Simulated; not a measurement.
# NbIr3 (Pm-3m): reference runs

How does NbIr3 come out in PBE? The cell is run as given and disturbed, and energy against volume gives the equilibrium volume and stiffness.

Everything below comes from runs of the program. Logs are shortened: lines on timing, memory, paths and dates and some standing lists are left out, and cuts for length are marked.

## Step 1: The structure

The structure is cubic, space group Pm-3m (No. 221). Conventional cell: a = 3.893 Å, b = 3.893 Å, c = 3.893 Å, α = 90.00°, β = 90.00°, γ = 90.00°. Ir (site symmetry 4/mmm) has 8 Ir at 2.75 Å and 4 Nb at 2.75 Å as nearest neighbours. Nb (site symmetry m-3m) has 12 Ir at 2.75 Å as nearest neighbours.

## Step 2: Single point, PBE

Input file input.yaml:

```yaml
crystal:
  lattice:
    - [3.893, 0.0, 0.0]
    - [0.0, 3.893, 0.0]
    - [0.0, 0.0, 3.893]
  atoms:
    - { symbol: Ir, position: [0.5, 0.5, 0.0] }
    - { symbol: Ir, position: [0.5, 0.0, 0.5] }
    - { symbol: Ir, position: [0.0, 0.5, 0.5] }
    - { symbol: Nb, position: [0.0, 0.0, 0.0] }
hamiltonian:
  xc: pbe
  pseudopotentials: { kind: paw }
kpoints:
  mp_grid: { grid: [7, 7, 7] }
scf:
  occupations: { method: fermi_dirac, width: 0.05 }
output:
  forces: true
  stress: true
  eigenvalues: true
```

Potentials or basis: built-in PAW.

Launch:

```bash
$ dft run input.yaml --threads 2 --pin off --max-ram 5120MiB --backend cpu --events-out ev --progress --plain --runs-dir out
```

Output:

```text
Warning: RAYON_NUM_THREADS=2 ignored (pool sized by the plan → 2); use --threads N
Engine: dft, aarch64-unknown-linux-gnu
Pseudopotentials: kind: paw
Pseudopotential: Ir, paw, valence charge 17, recommended cutoff 420 eV (normal), Ir.paw
Pseudopotential: Nb, paw, valence charge 13, recommended cutoff 420 eV (normal), Nb.paw
Functional definition: PBE
  parameter kappa = 0.804
  parameter beta = 0.06672455060314922
  exchange = pbe_x(kappa = kappa, mu = beta*pi^2/3)
  correlation = pbe_c(beta = beta)
Crystal: 4 atoms, lattice volume = 59.000 Å³
Basis set: ecut = 420 eV, 1189 PW (Γ), exchange–correlation on 54×54×54 points (8 copies of the dense FFT grid, shifted against one another)
Bands: 39, of which v1, the nominal top of the filled ones, is band 32 counted from 1 (31 counted from 0)
Symmetry: 48 space group operations
Space group: Pm-3m (ITA 221), of the structure as read, at distance tolerance 3.9e-5 Å
k-points: 20 of 343
Non-local potential: Ir, projectors of the file, l = 0: 3, l = 1: 2, l = 2: 2, l = 3: 1
Non-local potential: Nb, projectors of the file, l = 0: 3, l = 1: 2, l = 2: 2, l = 3: 1
PAW form: soft (Blöchl's): semilocal exchange-correlation on the pseudo side does not see the compensation charge
PAW one-centre angular grid: Ir, 590 points (default); XC on 64 Gauss nodes
PAW one-centre angular grid: Nb, 590 points (default); XC on 64 Gauss nodes
Initial density: superposition of atomic densities (neutral atoms: chi_scale 0, normalization atom), corrected by the library's trained network
Initial wavefunctions: pseudopotential atomic-orbital guess
Functional: x = pbe(κ = 0.804, μ = 0.2195149727645171), c = pbe(β = 0.06672455060314922)
SCF iter   1: F=—  HF=-40360.671305 eV  |F-HF|=—  |Δ(HF+E_count)|=         —  Δρ=8.56e-3  dr2=8.12e-2  ethr=1.77e-3  ⟨swp⟩=5.9  Hψ=2548  notcnv=0
preconditioner: auto → Resta (q_TF=auto, 2.766 Å⁻¹)  ε∞=20.4  [insulator: Δε(μ)=0.149 eV  Ē_g=6.204 eV  σ=0.050 eV  W_gap=0.63  n_scr=18 (ndim 8)  ℏωp=27.3 eV  f_vac=0.000  D(μ)=0.61/eV (n_scr^D=0)  ε∞_Penn≈20.4]
SCF iter   2: F=—  HF=-40360.667650 eV  |F-HF|=—  |Δ(HF+E_count)|=   3.65e-3  Δρ=4.48e-3  dr2=2.34e-2  ethr=1.27e-4  ⟨swp⟩=1.1  Hψ=943  notcnv=0  defer=1
preconditioner: auto → Kerker (q_TF=auto, 2.766 Å⁻¹)  [metal: Δε(μ)=0.107 eV  Ē_g=6.189 eV  σ=0.050 eV  W_gap=0.49  n_scr=18 (ndim 8)  ℏωp=27.3 eV  f_vac=0.000  D(μ)=0.69/eV (n_scr^D=0)]
SCF iter   3: F=—  HF=-40360.665413 eV  |F-HF|=—  |Δ(HF+E_count)|=   2.24e-3  Δρ=5.20e-4  dr2=1.93e-4  ethr=3.66e-5  ⟨swp⟩=1.6  Hψ=811  notcnv=0  defer=1
SCF iter   4: F=—  HF=-40360.665410 eV  |F-HF|=—  |Δ(HF+E_count)|=   3.14e-6  Δρ=8.03e-5  dr2=2.20e-6  ethr=3.01e-7  ⟨swp⟩=2.0  Hψ=1051  notcnv=0  defer=1
SCF iter   5: F=—  HF=-40360.665460 eV  |F-HF|=—  |Δ(HF+E_count)|=   4.97e-5  Δρ=1.85e-5  dr2=3.20e-7  ethr=3.44e-9  ⟨swp⟩=2.3  Hψ=1279  notcnv=0  defer=1
SCF iter   6: F=-40360.665460 eV  HF=-40360.665460 eV  |F-HF|=1.05e-9  |Δ(HF+E_count)|=   2.48e-8  Δρ=2.80e-6  dr2=3.40e-9  ethr=1.56e-10  ⟨swp⟩=7.0  Hψ=2650  notcnv=0
SCF 1 converged in 6 iterations: F = -40360.665460 eV  dr2 = 3.40e-9
SCF converged after 6 iterations
Free energy (F): -40360.665460 eV
Harris-Foulkes:  -40360.665460 eV  (|F-HF|=1.05e-9)
Internal energy: -40360.658124 eV  (E = F + TS)
E sigma→0 (E₀):  -40360.661792 eV
Entropy (-TS):   -0.007335 eV (-1.834 meV/atom)
Fermi energy:    24.070010 eV
--- Per-component energies (eV) ---
  E_band       = -321.714623
  E_kinetic    = 2266.242661
  E_local      = -4004.209742  (includes V_loc(G=0)·N_el)
  E_nonlocal   = 335.059681
  E_hartree    = 1500.378954
  E_xc         = -982.219745
  E_vxc        = -1116.937806  (∫ρ·V_xc dr)
  E_paw        = -30742.992892  (= ΣΔE_a)
  E_vpaw       = -802.629761  (= ΣTr[D̂ρ^β])
  E_aug_tail   = 0.000175  (compensation charges beyond the density's cutoff)
  E_ewald      = -8732.917217
  E_smearing   = -0.007335  (= −TS)
  E_closure    = 0.000000  (closes the sum)
  Σ components = -40360.665460   (vs F -40360.665460, Δ=0.00e0)
--- Forces (eV/Å), atoms counted from 1 ---
  atom   1  Ir     0.00000000     0.00000000    -0.00000000
  atom   2  Ir     0.00000000    -0.00000000     0.00000000
  atom   3  Ir     0.00000000     0.00000000     0.00000000
  atom   4  Nb     0.00000000    -0.00000000    -0.00000000
  max |Σ_I F_I| component: 2.66e-28 eV/Å
--- Stress (GPa, compression-positive) ---
        7.219006       0.000000       0.000000
        0.000000       7.219006       0.000000
        0.000000       0.000000       7.219006
  P = ⅓ Tr σ = 7.2190 GPa (72.190 kbar)
--- Band table (eV; the first three rows and the last of 20) ---
  k-point 0: bands = ["-68.3511", "-68.2966", "-68.2966", "-31.4449", "-25.4534", "-25.4534", "-25.4534", "-25.1706", "-25.1706", "-25.1706", "-24.9895", "-24.9895", "-24.9895", "-7.5056", "-7.5056", "-7.5056", "14.1905", "16.9473", "16.9473", "17.1743", "17.5860", "17.5860", "17.5860", "21.0822", "21.0822", "21.0822", "23.5901", "23.5901", "25.0673", "25.6928", "25.6928", "25.6928", "26.5226", "26.5226", "26.5226", "27.0385", "27.0385", "28.1593", "28.1593"]
  k-point 1: bands = ["-68.3487", "-68.2989", "-68.2966", "-31.4458", "-25.4403", "-25.4403", "-25.4306", "-25.1746", "-25.1746", "-25.1718", "-25.0126", "-24.9989", "-24.9989", "-7.5222", "-7.5091", "-7.5091", "14.4881", "17.1146", "17.1907", "17.3679", "17.7113", "17.7957", "17.7957", "20.8572", "21.2354", "21.2354", "23.3147", "23.6416", "24.2578", "24.2578", "24.7439", "25.2456", "25.6938", "26.5541", "26.5541", "26.8086", "26.8950", "28.1425", "29.1264"]
  k-point 2: bands = ["-68.3422", "-68.3054", "-68.2965", "-31.4478", "-25.4065", "-25.4065", "-25.3670", "-25.1877", "-25.1877", "-25.1745", "-25.0769", "-25.0202", "-25.0202", "-7.5591", "-7.5168", "-7.5168", "15.3204", "17.4693", "17.8537", "17.8917", "18.0703", "18.4129", "18.4129", "20.2837", "21.6035", "21.6035", "22.5450", "22.5450", "22.5790", "23.2313", "23.5688", "24.0060", "25.5075", "25.5075", "25.6962", "26.0566", "26.3526", "28.1106", "31.0882"]
  k-point 19: bands = ["-68.3164", "-68.3137", "-68.3137", "-31.4409", "-25.5732", "-25.4055", "-25.4055", "-25.4051", "-25.0291", "-25.0291", "-25.0193", "-25.0075", "-25.0075", "-7.5414", "-7.5350", "-7.5350", "16.7817", "16.9307", "16.9307", "17.7587", "20.3692", "20.3692", "20.6146", "20.8196", "21.1188", "21.1188", "21.5569", "21.5569", "22.8575", "23.3420", "23.3420", "23.8507", "25.1405", "25.6333", "25.6333", "26.7133", "26.7133", "27.3586", "27.5050"]
```

Wall time 1.2 s (2 threads of Arm Neoverse V1, shared host); peak memory 0.34 GiB.

Results:

```
Free energy            : -40360.6655 eV
Pressure               : 7.2 GPa
Band gap on the k mesh : none (metal or under the smearing width)
```

## Step 3: Single point, PBE (atoms moved at random, drawn with an rms of 0.05 Å)

Input file input.yaml:

```yaml
crystal:
  lattice:
    - [3.893, 0.0, 0.0]
    - [0.0, 3.893, 0.0]
    - [0.0, 0.0, 3.893]
  atoms:
    - { symbol: Ir, position: [0.49771, 0.506035, 0.00287] }
    - { symbol: Ir, position: [0.494574, -0.000635, 0.500607] }
    - { symbol: Ir, position: [-0.001033, 0.495855, 0.501283] }
    - { symbol: Nb, position: [0.005822, 0.006045, 0.006784] }
hamiltonian:
  xc: pbe
  pseudopotentials: { kind: paw }
kpoints:
  mp_grid: { grid: [7, 7, 7] }
scf:
  occupations: { method: fermi_dirac, width: 0.05 }
output:
  forces: true
  stress: true
  eigenvalues: true
  write_density: true
  write_potential: true
  elf: true
  volumetric_format: npy
```

Potentials or basis: built-in PAW.

Launch:

```bash
$ dft run input.yaml --threads 2 --pin off --max-ram 5120MiB --backend cpu --events-out ev --progress --plain --runs-dir out
```

Output:

```text
Warning: RAYON_NUM_THREADS=2 ignored (pool sized by the plan → 2); use --threads N
[... 3 set-up lines as earlier in the session ...]
[... 62 lines left out ...]
  P = ⅓ Tr σ = 7.4664 GPa (74.664 kbar)
--- Band table (eV; the first three rows and the last of 172) ---
  k-point 0: bands = ["-68.3525", "-68.2984", "-68.2972", "-31.4383", "-25.4561", "-25.4555", "-25.4542", "-25.1734", "-25.1722", "-25.1714", "-24.9913", "-24.9909", "-24.9905", "-7.5011", "-7.5002", "-7.4999", "14.1913", "16.9458", "16.9489", "17.1739", "17.5833", "17.5867", "17.5881", "21.0754", "21.0789", "21.0882", "23.5823", "23.5881", "25.0533", "25.6846", "25.6878", "25.6902", "26.4643", "26.5078", "26.5287", "27.0679", "27.1033", "28.1445", "28.1561"]
  k-point 1: bands = ["-68.3501", "-68.2999", "-68.2980", "-31.4392", "-25.4431", "-25.4416", "-25.4323", "-25.1793", "-25.1758", "-25.1707", "-25.0141", "-25.0005", "-24.9999", "-7.5169", "-7.5042", "-7.5033", "14.4888", "17.1125", "17.1893", "17.3664", "17.7100", "17.7969", "17.7989", "20.8516", "21.2321", "21.2398", "23.3049", "23.6367", "24.2362", "24.2556", "24.7559", "25.2441", "25.6897", "26.5137", "26.5514", "26.8271", "26.9405", "28.1410", "29.1211"]
  k-point 2: bands = ["-68.3437", "-68.3062", "-68.2981", "-31.4412", "-25.4096", "-25.4080", "-25.3688", "-25.1934", "-25.1886", "-25.1724", "-25.0782", "-25.0218", "-25.0212", "-7.5537", "-7.5118", "-7.5109", "15.3211", "17.4662", "17.8470", "17.8867", "18.0663", "18.4166", "18.4208", "20.2785", "21.5997", "21.6033", "22.4953", "22.5425", "22.6073", "23.2372", "23.5633", "24.0110", "25.4925", "25.5048", "25.7072", "26.0908", "26.3579", "28.1134", "31.0680"]
  k-point 171: bands = ["-68.3327", "-68.3138", "-68.3013", "-31.4421", "-25.4202", "-25.3191", "-25.3054", "-25.2714", "-25.2233", "-25.1445", "-25.1112", "-25.0434", "-25.0328", "-7.5740", "-7.5333", "-7.5199", "16.7470", "17.8388", "18.6907", "18.7847", "18.9239", "19.3025", "19.4492", "19.8646", "20.4708", "20.5676", "21.2989", "21.4815", "22.0889", "22.6747", "22.9417", "23.1496", "24.7445", "24.8559", "25.6116", "25.7509", "26.1344", "27.0592", "31.0065"]
```

Wall time 21 s (2 threads of Arm Neoverse V1, shared host); peak memory 0.53 GiB.

Results:

| Property | Result |
| --- | --- |
| Free energy | -40360.6494 eV |
| Pressure | 7.5 GPa |
| Largest force | 0.362 eV/Å |
| Band gap on the k mesh | none (metal or under the smearing width) |

Forces on the atoms (eV/Å):
```
Ir   0.087 -0.272 -0.063
Ir   0.270  0.128  0.134
Ir  -0.082  0.313  0.094
Nb  -0.274 -0.169 -0.165
```

Levels at points of the mesh, in eV from the Fermi level:
| k point | band 30 | band 31 | band 32 | band 33 | band 34 | band 35 |
| --- | --- | --- | --- | --- | --- | --- |
| (0.00, 0.00, 0.00) | 1.61 | 1.62 | 1.62 | 2.39 | 2.44 | 2.46 |

The run has no spin-orbit coupling, so splittings on Ir are missing.

## Step 4: Single point, PBE, 13.87 Å³/atom (volume scaled by 0.94)

Input file input.yaml:

```yaml
crystal:
  lattice:
    - [3.8135287212, 0.0, 0.0]
    - [0.0, 3.8135287212, 0.0]
    - [0.0, 0.0, 3.8135287212]
  atoms:
    - { symbol: Ir, position: [0.5, 0.5, 0.0] }
    - { symbol: Ir, position: [0.5, 0.0, 0.5] }
    - { symbol: Ir, position: [0.0, 0.5, 0.5] }
    - { symbol: Nb, position: [0.0, 0.0, 0.0] }
hamiltonian:
  xc: pbe
  pseudopotentials: { kind: paw }
kpoints:
  mp_grid: { grid: [7, 7, 7] }
scf:
  occupations: { method: fermi_dirac, width: 0.05 }
output:
  forces: true
  stress: true
  eigenvalues: true
```

Launch:

```bash
$ dft run input.yaml --threads 2 --pin off --max-ram 5120MiB --backend cpu --events-out ev --progress --plain --runs-dir out
```

Wall time 1.7 s (2 threads of Arm Neoverse V1, shared host); peak memory 0.34 GiB.

It converged, with:

* Free energy: -40360.2464 eV
* Pressure: 32.1 GPa
* Band gap on the k mesh: none (metal or under the smearing width)

## Step 5: Single point, PBE, 14.16 Å³/atom (volume scaled by 0.96)

input.yaml: that of step 4 with these lines changed.

```diff
@@ -2,5 +2,5 @@
   lattice:
-    - [3.8135287212, 0.0, 0.0]
-    - [0.0, 3.8135287212, 0.0]
-    - [0.0, 0.0, 3.8135287212]
+    - [3.8403854421, 0.0, 0.0]
+    - [0.0, 3.8403854421, 0.0]
+    - [0.0, 0.0, 3.8403854421]
   atoms:
```

Launch:

```bash
$ dft run input.yaml --threads 2 --pin off --max-ram 5120MiB --backend cpu --events-out ev --progress --plain --runs-dir out
```

Wall time 1.2 s (2 threads of Arm Neoverse V1, shared host); peak memory 0.34 GiB.

The run converged. Its results:

```yaml
Free_energy: -40360.4482 eV
Pressure: 22.9 GPa
Band_gap_on_the_k_mesh: none (metal or under the smearing width)
```

## Step 6: Single point, PBE, 14.46 Å³/atom (volume scaled by 0.98)

input.yaml: that of step 5 with these lines changed.

```diff
@@ -2,5 +2,5 @@
   lattice:
-    - [3.8403854421, 0.0, 0.0]
-    - [0.0, 3.8403854421, 0.0]
-    - [0.0, 0.0, 3.8403854421]
+    - [3.866871696, 0.0, 0.0]
+    - [0.0, 3.866871696, 0.0]
+    - [0.0, 0.0, 3.866871696]
   atoms:
@@ -21 +21,5 @@
   eigenvalues: true
+  write_density: true
+  write_potential: true
+  elf: true
+  volumetric_format: npy
```

Potentials or basis: built-in PAW.

Launch:

```bash
$ dft run input.yaml --threads 2 --pin off --max-ram 5120MiB --backend cpu --events-out ev --progress --plain --runs-dir out
```

Wall time 1.6 s (2 threads of Arm Neoverse V1, shared host); peak memory 0.35 GiB.

The run converged. Its results:

- Free energy: -40360.5856 eV
- Pressure: 14.6 GPa
- Band gap on the k mesh: none (metal or under the smearing width)

## Step 7: Single point, PBE, 14.75 Å³/atom

input.yaml: that of step 6 with these lines changed.

```diff
@@ -2,5 +2,5 @@
   lattice:
-    - [3.866871696, 0.0, 0.0]
-    - [0.0, 3.866871696, 0.0]
-    - [0.0, 0.0, 3.866871696]
+    - [3.893, 0.0, 0.0]
+    - [0.0, 3.893, 0.0]
+    - [0.0, 0.0, 3.893]
   atoms:
@@ -21,5 +21 @@
   eigenvalues: true
-  write_density: true
-  write_potential: true
-  elf: true
-  volumetric_format: npy
```

Launch:

```bash
$ dft run input.yaml --threads 2 --pin off --max-ram 5120MiB --backend cpu --events-out ev --progress --plain --runs-dir out
```

Run time: 1.2 s. Hardware: 2 threads of Arm Neoverse V1, shared host; peak memory 0.34 GiB.

The run converged. Its results:

| Quantity | Value |
| --- | --- |
| Free energy | -40360.6655 eV |
| Pressure | 7.2 GPa |
| Band gap on the k mesh | none (metal or under the smearing width) |

## Step 8: Single point, PBE, 15.05 Å³/atom (volume scaled by 1.02)

input.yaml: that of step 7 with these lines changed.

```diff
@@ -2,5 +2,5 @@
   lattice:
-    - [3.893, 0.0, 0.0]
-    - [0.0, 3.893, 0.0]
-    - [0.0, 0.0, 3.893]
+    - [3.9187822083, 0.0, 0.0]
+    - [0.0, 3.9187822083, 0.0]
+    - [0.0, 0.0, 3.9187822083]
   atoms:
```

Launch:

```bash
$ dft run input.yaml --threads 2 --pin off --max-ram 5120MiB --backend cpu --events-out ev --progress --plain --runs-dir out
```

It took 1.2 s on 2 threads of Arm Neoverse V1, shared host; peak memory 0.34 GiB.

The run converged. Its results:

| Item | Value |
| --- | --- |
| Free energy | -40360.6939 eV |
| Pressure | 0.6 GPa |
| Band gap on the k mesh | none (metal or under the smearing width) |

## Step 9: Single point, PBE, 15.34 Å³/atom (volume scaled by 1.04)

input.yaml: that of step 8 with these lines changed.

```diff
@@ -2,5 +2,5 @@
   lattice:
-    - [3.9187822083, 0.0, 0.0]
-    - [0.0, 3.9187822083, 0.0]
-    - [0.0, 0.0, 3.9187822083]
+    - [3.9442295591, 0.0, 0.0]
+    - [0.0, 3.9442295591, 0.0]
+    - [0.0, 0.0, 3.9442295591]
   atoms:
@@ -21 +21,5 @@
   eigenvalues: true
+  write_density: true
+  write_potential: true
+  elf: true
+  volumetric_format: npy
```

Potentials or basis: built-in PAW.

Launch:

```bash
$ dft run input.yaml --threads 2 --pin off --max-ram 5120MiB --backend cpu --events-out ev --progress --plain --runs-dir out
```

It took 1.7 s on 2 threads of Arm Neoverse V1, shared host; peak memory 0.35 GiB.

The run converged. Its results:

| Quantity | Value |
| --- | --- |
| Free energy | -40360.6765 eV |
| Pressure | -5.2 GPa |
| Band gap on the k mesh | none (metal or under the smearing width) |

## Step 10: Single point, PBE, 15.64 Å³/atom (volume scaled by 1.06)

input.yaml: that of step 9 with these lines changed.

```diff
@@ -2,5 +2,5 @@
   lattice:
-    - [3.9442295591, 0.0, 0.0]
-    - [0.0, 3.9442295591, 0.0]
-    - [0.0, 0.0, 3.9442295591]
+    - [3.9693527177, 0.0, 0.0]
+    - [0.0, 3.9693527177, 0.0]
+    - [0.0, 0.0, 3.9693527177]
   atoms:
@@ -21,5 +21 @@
   eigenvalues: true
-  write_density: true
-  write_potential: true
-  elf: true
-  volumetric_format: npy
```

Launch:

```bash
$ dft run input.yaml --threads 2 --pin off --max-ram 5120MiB --backend cpu --events-out ev --progress --plain --runs-dir out
```

Wall time 1.3 s (2 threads of Arm Neoverse V1, shared host); peak memory 0.35 GiB.

Results (log left out):

```
Free energy            : -40360.6182 eV
Pressure               : -10.5 GPa
Band gap on the k mesh : none (metal or under the smearing width)
```

## Step 11: Equation of state, PBE

Potentials or basis: built-in PAW.

This step only gathers the single runs of the series.

What came out:

- Equilibrium volume: 15.08 Å³/atom
- Bulk modulus: 314 GPa
- Pressure derivative of the bulk modulus: 4.8

Energy against volume, from the lowest point:
```tsv
volume (Å³/atom)	energy (meV/atom)
13.865	111.88
14.160	61.44
14.455	27.08
14.750	7.11
15.045	0.00
15.340	4.36
15.635	18.94
```

## Step 12: Summary

```csv
task,cell,gap on the mesh (eV),pressure (GPa)
single point,as given,none,7.2
single point,"atoms moved at random, drawn with an rms of 0.05 Å",none,7.5
equation of state,as given,-,-
```

Alike in all rows: level PBE; potentials or basis built-in PAW; no spin polarisation; k mesh 7 × 7 × 7; cutoff (eV) 420; smearing fermi-dirac 0.05 eV.

Absolute energies hang on the potentials; compare differences alone.
